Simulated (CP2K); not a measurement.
## GdP under changes of volume

One of the cells (23.638 Å³/atom); the others are scaled copies at fixed shape and fractional positions:

```
Gd P
1.0
     4.05870    0.00000    0.00000
     2.02935    3.51494    0.00000
     2.02935    1.17165    3.31392
Gd P
1 1
Cartesian
  0.0000 0.0000 0.0000
  4.0587 2.3433 1.6570
```

The cell comes from a database or a generator and needn't be the stable form of this composition.

| Item | Value |
| --- | --- |
| Program | CP2K 2026.2 |
| Functional | PBE |
| Potentials or basis | GTH_POTENTIALS Gd GTH-PBE-q18; POTENTIAL_UZH P GTH-PBE-q5; DZVP-MOLOPT-SR-GTH, DZVP-MOLOPT-PBE-GTH basis |
| Density cutoff | 6123 eV |
| k mesh | 8 × 8 × 8 |
| Occupations | fermi-dirac, width 0.05 eV |
| Spin | collinear spin, ferromagnetic start |
| Starting moments | [7.0, 0.0] μB |

```csv
volume (Å³/atom),energy over the lowest point (meV/atom),pressure (GPa)
22.220,32.26,6.8
22.693,15.50,4.6
23.166,?,?
23.638,0.00,0.8
24.111,0.11,-0.9
24.584,4.85,-2.4
25.057,13.81,-3.7
```

Question: What does the run at 23.166 Å³/atom give?

Answer: Energy over the lowest point 4.95 meV/atom; pressure 2.6 GPa.

Worked out: A Birch-Murnaghan fit of order 3 (a polynomial in V^(-2/3)) to the other rows has its minimum at 23.86 Å³/atom with B0 = V·E''(V) = 83 GPa and B' = 3.9. It gives 4.94 meV/atom at 23.166 Å³/atom, against the run's 4.95, and -dE/dV = 2.6 GPa, against 2.6.

Energies are extrapolated to zero smearing.

Caveats: the basis of atomic orbitals isn't converged, which shifts pressures, moduli and gaps; a cell with one magnetic atom can't hold antiferromagnetic order, which such compounds often take; without U or exact exchange the f levels are misplaced, which can shift volumes.

Time and hardware: 7 timed runs behind this (PBE single point; inputs of 2 atoms) needed 2.3 to 4 min of wall time each (median 3.3 min), on 4 threads of Arm Neoverse V1. Launch command: `OMP_NUM_THREADS=4 cp2k.psmp -i gdp_eos.inp -o gdp_eos.out`. The hosts were shared with other jobs, which can slow a run.
